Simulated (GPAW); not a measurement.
Write an ASE script for GPAW 26.7.0 that does the following.

```yaml
Task: relaxation of cell and atoms
Functional: BLYP
Potentials_or_basis: PAW data sets generated in the run's folder for this functional
Cutoff: 600 eV
Basis: pw
k_mesh: 12 × 12 × 12
Occupations: fermi-dirac, width 0.05 eV
Spin: no spin polarisation
Eigensolver: davidson
Maxiter: 150
Optimizer: FIRE
Fmax: 0.05 eV/Å
Max_steps: 40
Convergence: density=1e-05 forces=0.0001
```

The system is W.

```
W
1.0
    -1.58234    1.58234    1.58234
     1.58234   -1.58234    1.58234
     1.58234    1.58234   -1.58234
W
1
Direct
  0.00000 0.00000 0.00000
```

One way to write it, as run:

run.py

```python
from ase import Atoms
from ase.filters import FrechetCellFilter
from ase.io import write
from ase.optimize import FIRE
from gpaw import GPAW, PW, setup_paths

setup_paths.insert(0, '.')

atoms = Atoms(['W'],
              cell=[[-1.582345, 1.582345, 1.582345],
                    [1.582345, -1.582345, 1.582345],
                    [1.582345, 1.582345, -1.582345]],
              scaled_positions=[[0.0, 0.0, 0.0]],
              pbc=True)

calc = GPAW(mode=PW(600),
            xc='BLYP',
            kpts={'size': (12, 12, 12), 'gamma': True},
            occupations={'name': 'fermi-dirac', 'width': 0.05},
            nbands=16,
            convergence={'density': 1e-05, 'forces': 0.0001},
            eigensolver='davidson',
            maxiter=150,
            txt='gpaw.txt')
atoms.calc = calc
opt = FIRE(FrechetCellFilter(atoms), trajectory='relax.traj', logfile='-')
done = opt.run(fmax=0.05, steps=40)
calc.write('gs.gpw')
write('result.traj', atoms)
print('Converged:', done)
print('Cell:', atoms.cell.cellpar().round(4))
print('Volume:', round(atoms.get_volume(), 4))
print(atoms.get_scaled_positions().round(5))
```

Potentials or basis: PAW data sets generated in the run's folder for this functional, pw.

Run with:

```console
$ gpaw-setup -f BLYP W
$ OMP_NUM_THREADS=1 python run.py
```

Results of the run:

| Quantity | Value |
| --- | --- |
| Relaxed volume | 16.60 Å³/atom |
| Relaxed cell | a = 2.783 Å, b = 2.783 Å, c = 2.783 Å, α = 109.47°, β = 109.47°, γ = 109.47° |
| Space group after relaxing (to 0.05 Å) | Im-3m (No. 229) |
| Energy gained by relaxing | 32.9 meV/atom |
| Ionic steps | 6 |
| Pressure after relaxing | 0.3 GPa |
| Band gap on the k mesh | none (metal or under the smearing width) |

Caveat: the real-space grid changes only in steps as the cell moves.

It took 38 s on 1 thread of Arm Neoverse V2 (shared host), peak memory 0.2 GiB.
